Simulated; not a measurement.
Runs of the program on SnS. It takes space group Fm-3m (No. 225, cubic). Conventional cell: a = 5.800 Å, b = 5.800 Å, c = 5.800 Å, α = 90.00°, β = 90.00°, γ = 90.00°. Sn (site symmetry m-3m) has 6 S at 2.90 Å as nearest neighbours. S (site symmetry m-3m) is surrounded by 6 Sn at 2.90 Å. Measurements of this composition are mostly on another form, of space group No. 62.

| level | cell | gap on the mesh (eV) | pressure (GPa) | relaxed volume (Å³/atom) |
| --- | --- | --- | --- | --- |
| LDA | relaxed to 2 GPa | 0.76 | 2.0 | - |
| LDA | relaxed to 30 GPa | - | 30.0 | - |
| revPBE | relaxed | - | 0.0 | (a) |
| LDA | relaxed | 0.72 | 0.0 | 23.03 |
| LDA | relaxed to 10 GPa | - | 10.0 | - |

Alike in all rows: task relaxation of cell and atoms; potentials or basis all-electron LAPW, scalar-relativistic; no spin polarisation; k mesh 8 × 8 × 8; smearing fermi-dirac 0.05 eV; basis error allowed 0.001 eV/atom.

Task: Estimate the missing entries.

Result: (a) 25.57.

Caveats: spin-orbit coupling is left out, which moves the levels of the heavy elements (some runs); the volume moved by over 15 % (some runs).

A k mesh can miss the band edges, and the runs leave out spin-orbit coupling on Sn.

Wall-clock times with 2 atoms in the input: revPBE cell relaxation, 17 s on one thread of Arm Neoverse V2; LDA cell relaxation (4 runs), 18 to 22 s each on one thread of Arm Neoverse V1. This isn't a like-for-like benchmark. The hosts were shared, so the times are rough. The program was a development build.
